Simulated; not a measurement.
Compressing AlGaAs2

Method: DFT PBE, scalar-relativistic, plane waves, PAW. (420 eV cutoff, 12×12×12 k-mesh, Gaussian smearing of 0.02 eV, no spin polarisation)

Starting point, cell and atoms relaxed:

```
CELL_PARAMETERS angstrom
2.02859 1.17121 6.62391
-2.02859 1.17121 6.62391
0.00000 -2.34241 6.62391
ATOMIC_POSITIONS crystal
Al 0.99973 0.99973 0.99973
Ga 0.50017 0.50017 0.50017
As 0.12464 0.12464 0.12464
As 0.62546 0.62546 0.62546
```

Cell and atoms are relaxed at each pressure within the symmetry of the start, at zero temperature, so transitions that lower the symmetry aren't seen. The k-mesh given is that at zero pressure and may differ at others. a, b and c are the lengths of the cell vectors above. ΔH is E + PV over the energy at zero pressure. Gaps are Kohn–Sham gaps over the whole zone.

```csv
P (GPa),V (Å³/atom),V/V0,a (Å),b (Å),c (Å),ΔH (eV/atom),gap (eV)
-3,?,?,?,?,?,?,?
0,23.61,1.000,7.026,7.026,7.026,0.000,0.68
3,22.64,0.959,6.927,6.927,6.927,0.432,0.93
8,21.36,0.905,6.795,6.795,6.795,1.118,1.27
15,?,?,?,?,?,?,?
```

Question: What stands in the row for -3 GPa?

Answer: V 24.88 Å³/atom; V/V0 1.054; a 7.150 Å; b 7.150 Å; c 7.150 Å; ΔH -0.453 eV/atom; gap 0.37 eV.

Question: What stands in the row for 15 GPa?

Answer: V 20.06 Å³/atom; V/V0 0.850; a 6.653 Å; b 6.653 Å; c 6.653 Å; ΔH 2.021 eV/atom; gap 1.19 eV.

Run times: 9 of the runs behind this (inputs of 4 atoms) took 49 s to 3.2 min of wall time each (median 65 s), on 1 to 4 threads of Arm Neoverse V2. Of these: PBE cell relaxation, 58 s on 4 threads. Launch command of the longest: `dft run input.yaml --threads 1 --pin off --max-ram 2560MiB --backend cpu --events-out ev --progress --plain --runs-dir out`. The hosts were shared, so the times are rough. The program was a development build.
